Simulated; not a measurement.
YbAl3:

```
CELL_PARAMETERS angstrom
4.29210 0.00000 0.00000
0.00000 4.29210 0.00000
0.00000 0.00000 4.29210
ATOMIC_POSITIONS crystal
Yb 0.00000 0.00000 0.00000
Al 0.50000 0.00000 0.50000
Al 0.50000 0.50000 0.00000
Al 0.00000 0.50000 0.50000
```

The cell comes from a database or a generator and needn't be the stable form of this composition.

Base run:

```yaml
Program: an electronic-structure code
Functional: PBEsol
Potentials_or_basis: built-in PAW
Cutoff: 420 eV
Density_cutoff: 1680 eV
k_mesh: 6 × 6 × 6
Occupations: fermi-dirac, width 0.05 eV
Spin: collinear spin, ferromagnetic start
Starting_moments: "[1.0, 0.0, 0.0, 0.0] μB"
```

Its results: band gap on the k mesh none (metal or under the smearing width); pressure -5.0 GPa; net moment 0.00 μB per cell.

The run is repeated on the same cell with these changes: functional from PBEsol to LDA. What comes out?

Band gap on the k mesh none (metal or under the smearing width); pressure -7.0 GPa; net moment 0.00 μB per cell.

LDA binds more tightly than PBEsol, so the same cell stands under less pressure.

Caveats: spin-orbit coupling is left out, which moves the levels of the heavy elements; without U or exact exchange the f levels are misplaced, which can close gaps and shift moments and volumes; the PAW data sets come from PBE, with cores solved anew for the run's functional, which leaves a small shift of forces and pressure.

Not every run made on this cell is shown here.

Wall times with 4 atoms in the input: PBEsol band structure, 10 s on 2 threads of Arm Neoverse V2; LDA band structure, 20 s on 2 threads of Intel Xeon at 2.5 GHz (Skylake/Cascade Lake). Launch command: `dft run input.yaml --threads 2 --pin off --max-ram 5632MiB --backend cpu --events-out ev --progress --plain --runs-dir out`. Each time covers all that its run computed. The hosts were shared, so the times are rough. The program was a development build.
